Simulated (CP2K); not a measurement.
The system is Al2O3.

```
CELL_PARAMETERS angstrom
5.56391 0.00000 0.00000
2.84120 4.78379 0.00000
0.00000 0.00000 4.92453
ATOMIC_POSITIONS crystal
Al 0.00767 0.32864 0.93177
Al 0.67136 0.99233 0.93177
Al 0.32864 0.00767 0.43177
Al 0.99233 0.67136 0.43177
O 0.21910 0.78090 0.48915
O 0.10106 0.34116 0.58752
O 0.65884 0.89894 0.58752
O 0.34116 0.10106 0.08752
O 0.89894 0.65884 0.08752
O 0.78090 0.21910 0.98915
```

Measurements of this composition are mostly on another form, of space group No. 167.

Program: CP2K 2026.2. Alike in all runs: potentials or basis POTENTIAL_UZH Al GTH-PBE-q3, O GTH-PBE-q6; DZVP-MOLOPT-PBE-GTH basis; no spin polarisation; cell as given; k mesh 4 × 4 × 4; smearing fermi-dirac 0.05 eV.

**Question.** Order these runs on this cell by their band gap on the k mesh, lowest first.
A. level PBEsol; points a segment of the path (NPOINTS) 6; bands added on the path 2
B. level r2SCAN; points a segment of the path (NPOINTS) 6; bands added on the path 2
C. level optB88-vdW; cutoff of the non-local correlation (Ry) 300

**Answer.** A (4.26 eV), C (4.43 eV), B (4.94 eV).

Caveats: the basis of atomic orbitals isn't converged, which shifts pressures, moduli and gaps.

Runs at the PBE level aren't shown here.

Wall-clock times with 10 atoms in the input: PBEsol band structure, 83 s; optB88-vdW single point, 1.8 min; r2SCAN band structure, 3.4 min. They ran on one thread of Intel Xeon 6975P-C (Granite Rapids). Launch command of the longest: `OMP_NUM_THREADS=1 cp2k.psmp -i al2o3_bands.inp -o al2o3_bands.out`. This isn't a like-for-like benchmark. The hosts were shared, so the times are rough.
